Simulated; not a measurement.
In2Au: relaxation of cell and atoms with PBE

The system is In2Au.

```xyz
3
Lattice="0.0000 3.2510 3.2510 3.2510 0.0000 3.2510 3.2510 3.2510 0.0000" Properties=species:S:1:pos:R:3 pbc="T T T"
Au    0.0000    0.0000    0.0000
In    4.8765    4.8765    4.8765
In    1.6255    1.6255    1.6255
```

```yaml
Program: an electronic-structure code
Task: relaxation of cell and atoms
Functional: PBE
Potentials_or_basis: built-in PAW
Cutoff: "420 eV (not typed: the program's choice for these potentials)"
k_mesh: 7 × 7 × 7
Occupations: fermi-dirac, width 0.05 eV
Spin: no spin polarisation
```

- Relaxed volume: 25.14 Å³/atom
- Relaxed cell: a = 4.742 Å, b = 4.742 Å, c = 4.742 Å, α = 60.00°, β = 60.00°, γ = 60.00°
- Space group after relaxing (to 0.05 Å): Fm-3m (No. 225)
- Energy gained by relaxing: 39.4 meV/atom
- Ionic steps: 5
- Pressure after relaxing: 0.0 GPa

The path:
```
step  energy change (eV)  largest force (eV/Å)  volume (Å³)
   1              0.0000                0.0000        68.72
   2             -0.0860                0.0000        79.22
   3             -0.1156                0.0000        75.96
   4             -0.1163                0.0000        75.42
   5             -0.1183                0.0000        75.42
```

Final structure:
```cif
data_structure
_symmetry_space_group_name_H-M 'P 1'
_symmetry_Int_Tables_number 1
_cell_length_a 4.7424
_cell_length_b 4.7424
_cell_length_c 4.7424
_cell_angle_alpha 60.000
_cell_angle_beta 60.000
_cell_angle_gamma 60.000
_cell_volume 75.42
loop_
_atom_site_label
_atom_site_type_symbol
_atom_site_fract_x
_atom_site_fract_y
_atom_site_fract_z
_atom_site_occupancy
Au1 Au 0.00000 0.00000 0.00000 1
In1 In 0.75000 0.75000 0.75000 1
In2 In 0.25000 0.25000 0.25000 1
```

Wall time 2.8 s on 2 threads of Intel(R) Xeon(R) 6975P-C (Granite Rapids) (shared host), peak memory 0.41 GiB.

Caveat: the plane-wave basis is chosen anew once the cell has moved, so the energies of steps on either side of that aren't comparable. Spin-orbit coupling is left out, which matters for the levels of Au.
